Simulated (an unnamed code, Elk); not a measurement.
Band structure of MgSe

```
Mg Se
1.0
     0.00000    2.73372    2.73372
     2.73372    0.00000    2.73372
     2.73372    2.73372    0.00000
Mg Se
1 1
Direct
  0.00000 0.00000 0.00000
  0.50000 0.50000 0.50000
```

Atom numbers follow the list: Mg1, Se2.

Structure from Materials Project entry mp-10760 (possibly hypothetical), not relaxed further.

Method: DFT, TB-mBJ exchange potential with LDA correlation, all-electron APW+lo, Dirac cores, scalar-relativistic bands in Elk 11.2.3 with local patches.

Numerical set-up: a Γ-centred 8×8×8 k mesh, Fermi–Dirac smearing of 0.0136 eV, R·Kmax = 8 on the mean sphere radius, lmax = 10, no spin polarisation; local orbitals for empty d or f shells were added to the species files; the unnamed code's LAPW agrees with Elk's plain run of this crystal within 0.15 eV in the gap (where the two part, Elk's levels and gaps are left out).

Points in fractions of the reciprocal vectors of this cell: Γ (0, 0, 0), X (0.5, 0, 0.5), U (0.625, 0.25, 0.625), K (0.375, 0.375, 0.75), L (0.5, 0.5, 0.5), W (0.5, 0.25, 0.75). The path joins them by straight lines in the order Γ–X–U–K–Γ–L–W–X; legs that retrace an earlier one aren't tabulated. Energies are in eV from the top of the valence band.

Task: Is there a gap, and where are the band edges?

Result: 2.87 eV, indirect from Γ to X (0.5, 0, 0.5).

Task: List the levels between -14 and 8 eV at the symmetry points.

Result: 
Γ: -12.63, 0.00 (×3), 3.87, 7.86 (×3)
X: -11.26, -3.96, -1.66 (×2), 2.87, 4.60
U: -11.26, -3.49, -3.01, -1.34, 3.97, 6.85
K: -11.26, -3.49, -3.01, -1.34, 3.97, 6.85
L: -11.57, -4.53, -0.57 (×2), 4.69, 6.77 (×2)
W: -11.22, -3.06 (×2), -2.24, 5.32, 7.85

Task: What is the character of the state at the top of the valence band on the path?

Result: Se p 69 %, Mg p 2 % inside the spheres, with 28 % between them (or in higher l).

Task: What is the character of the state at the bottom of the conduction band on the path?

Result: Mg s 33 %, Se d 11 %, Se s 4 % inside the spheres, with 53 % between them (or in higher l).

Wall-clock times with 2 atoms in the input: unnamed code, 7.8 s on one thread (processor not recorded). Some hosts were shared, so the times are rough. The unnamed code was a development build.
